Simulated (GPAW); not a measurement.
The system is MnNi3.

```
CELL_PARAMETERS angstrom
3.59300 0.00000 0.00000
0.00000 3.59300 0.00000
0.00000 0.00000 3.59300
ATOMIC_POSITIONS crystal
Ni 0.50000 0.50000 0.00000
Ni 0.50000 0.00000 0.50000
Ni 0.00000 0.50000 0.50000
Mn 0.00000 0.00000 0.00000
```

Program: GPAW 26.7.0. Alike in all runs: task single point; level PBEsol; potentials or basis PAW data sets generated in the run's folder for this functional, pw; cell as given; k mesh 7 × 7 × 7; cutoff (eV) 600; smearing fermi-dirac 0.05 eV. Hardware: 1 thread of Arm Neoverse V1, on a shared host.

Question: Order these runs on this cell by their wall time, lowest first.
A. spin off
B. spin collinear, random start
C. spin collinear, ferromagnetic start

Answer: A (58 s), C (120 s), B (470 s).
